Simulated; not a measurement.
**SeO2: ¹⁷O NMR of the central transition**

Cell: a computed structure from the Materials Project (it need not be an observed phase).

```cif
data_SeO2
_symmetry_space_group_name_H-M 'P4_2/mbc'
_symmetry_Int_Tables_number 135
_cell_length_a 8.3719
_cell_length_b 8.3719
_cell_length_c 5.0826
_cell_angle_alpha 90.000
_cell_angle_beta 90.000
_cell_angle_gamma 90.000
loop_
_atom_site_label
_atom_site_type_symbol
_atom_site_symmetry_multiplicity
_atom_site_Wyckoff_symbol
_atom_site_fract_x
_atom_site_fract_y
_atom_site_fract_z
Se Se 8 h 0.2926 0.3646 0.5000
O9 O 8 h 0.3262 0.5572 0.5000
O17 O 8 g 0.1391 0.3609 0.2500
```

One atom of each set is listed.

Computed with an electronic-structure code: DFT, PBE, plane waves and PAW, scalar-relativistic, 420 eV cutoff, Γ-centred 3×3×5 k-points, Fermi–Dirac smearing 0.02 eV.

¹⁷O has I = 5/2 and Q = -25.58 mb (Pyykkö 2018); at 11.7 T its Larmor frequency is ν₀ = 67.6 MHz. Only the quadrupole interaction is simulated: positions count from each site's isotropic chemical shift, and shift anisotropy, dipolar and J coupling are left out.

Problem. What does the ¹⁷O spectrum (static powder) show for each site?

Solution. 

| site | first shell | C_Q (MHz) | η | P_Q (MHz) | δ_QIS (ppm) | breadth (kHz) |
| --- | --- | --- | --- | --- | --- | --- |
| O9 | 1 Se at 1.64 Å | -8.18 | 0.30 | 8.30 | -90.5 | 39.2 |
| O17 | 2 Se at 1.81 Å, angle 121° | -8.79 | 0.96 | 10.0 | -132 | 67.0 |

δ_QIS = −(ν_Q²/30ν₀²)[I(I+1) − 3/4](1 + η²/3) × 10⁶ ppm with ν_Q = 3|C_Q|/[2I(2I−1)]; it falls as 1/B₀² in ppm, and the breadth as 1/B₀ in kHz.

At O9 V_zz points along its bond to Se (within 2°).

At this cell the principal stresses reach 5 GPa in size with PBE, which can matter for small gradients. The largest force is 0.6 eV/Å, so the atoms aren't at the calculated equilibrium and relaxing them would move these values.

The run took 52 s of wall time (52 s of CPU time) and 0.78 GiB at its peak, on 1 thread of Arm Neoverse V1 (aarch64; 8 cores open to the job, memory cap 2.5 GiB, no GPU), a shared host with a load of 0.6 a core.
